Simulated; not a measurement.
Crystal: MnGa4.

```xyz
5
Lattice="-2.7719 2.7719 2.7719 2.7719 -2.7719 2.7719 2.7719 2.7719 -2.7719" Properties=species:S:1:pos:R:3 pbc="T T T"
Ga    1.3859    1.3859    1.3859
Ga   -1.3859    1.3859    1.3859
Ga    1.3859   -1.3859    1.3859
Ga    1.3859    1.3859   -1.3859
Mn    0.0000    0.0000    0.0000
```

The cell is a database's computed one.

```yaml
Program: an electronic-structure code
Task: single point
Functional: PBEsol
Potentials_or_basis: built-in PAW
Cutoff: "420 eV (not typed: the program's choice for these potentials)"
k_mesh: 7 × 7 × 7
Occupations: fermi-dirac, width 0.05 eV
Spin: collinear spin, ferromagnetic start
Starting_moments: "[0.0, 0.0, 0.0, 0.0, 4.0] μB"
```

On this cell: pressure -1.8 GPa; largest force zero by symmetry; net moment 0.55 μB per cell; site moments Ga -0.01; Mn +0.59 μB; band gap on the k mesh none (metal or under the smearing width).

The same run follows on a disturbed copy (atoms moved at random, drawn with an rms of 0.05 Å):

```xyz
5
Lattice="-2.7719 2.7719 2.7719 2.7719 -2.7719 2.7719 2.7719 2.7719 -2.7719" Properties=species:S:1:pos:R:3 pbc="T T T"
Ga    1.3725    1.4015    1.4385
Ga   -1.4786    1.4159    1.3452
Ga    1.3690   -1.4091    1.4101
Ga    1.3955    1.3921   -1.3792
Mn   -0.0142   -0.0250    0.0420
```

Task: What does the disturbed cell give?

Result: The energy (extrapolated to zero smearing) moves by +10.9 meV/atom; pressure -1.6 GPa; largest force 0.752 eV/Å; net moment 0.55 μB per cell; site moments Ga -0.01; Mn +0.59 μB; band gap on the k mesh none (metal or under the smearing width).

Forces in eV/Å, atoms in the order of the input:
```
Ga  -0.401 -0.359 -0.318
Ga   0.480 -0.249  0.118
Ga   0.118  0.117 -0.102
Ga  -0.319 -0.229  0.480
Mn   0.122  0.721 -0.178
```

Stress tensor (GPa, compression positive):
```
-1.53  0.14 -0.14
 0.14 -1.66 -0.01
-0.14 -0.01 -1.52
```

Caveats: the moment fell far below its start of 4 μB, so a state of higher moment may lie lower in energy; the PAW data sets come from PBE, with cores solved anew for the run's functional, which leaves a small shift of forces and pressure.

Time and hardware: of two timed runs behind this (PBEsol single point; inputs of 5 atoms), the shorter took 7.1 s of wall time and the longer 1.9 min, on 2 threads of Arm Neoverse V2. Launch command: `dft run input.yaml --threads 2 --pin off --max-ram 5632MiB --backend cpu --events-out ev --progress --plain --runs-dir out`. The hosts were shared, so the times are rough. The program was a development build.
